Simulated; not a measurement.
Crystal: YCl.

```xyz
4
Lattice="1.8761 1.0832 9.1750 -1.8761 1.0832 9.1750 0.0000 -2.1664 9.1750" Properties=species:S:1:pos:R:3 pbc="T T T"
Y     0.0000    0.0000   21.5568
Y     0.0000    0.0000    5.9682
Cl    0.0000    0.0000   16.8370
Cl    0.0000    0.0000   10.6880
```

Base run:

- Program: an electronic-structure code
- Functional: PBEsol
- Potentials or basis: all-electron LAPW, scalar-relativistic
- Cutoff: 196 eV
- Density cutoff: 786 eV
- Basis error allowed: 0.001 eV/atom
- k mesh: 8 × 8 × 8
- Occupations: fermi-dirac, width 0.05 eV
- Spin: no spin polarisation

Its results: pressure -0.6 GPa; largest force 0.145 eV/Å.

Problem. After a change of settings the same cell gave: pressure -2.5 GPa; largest force 0.221 eV/Å. Which change was it?
A. basis error allowed from 0.001 eV/atom to 0.002 eV/atom
B. functional from PBEsol to r2SCAN; basis error allowed from 0.001 eV/atom to 0.002 eV/atom
C. functional from PBEsol to LDA; basis error allowed from 0.001 eV/atom to 0.002 eV/atom

Solution. C.

Not every run made on this cell is shown here.

Wall time of the runs with 4 atoms in the input: PBEsol single point, 35 s; PBEsol band structure, 35 s; LDA band structure, 35 s; r2SCAN band structure, 45 s. They ran on 2 threads of Arm Neoverse V1 or Intel Xeon Platinum 8375C (Ice Lake). Each time covers all that its run computed. The hosts were shared, and the program was a development build.
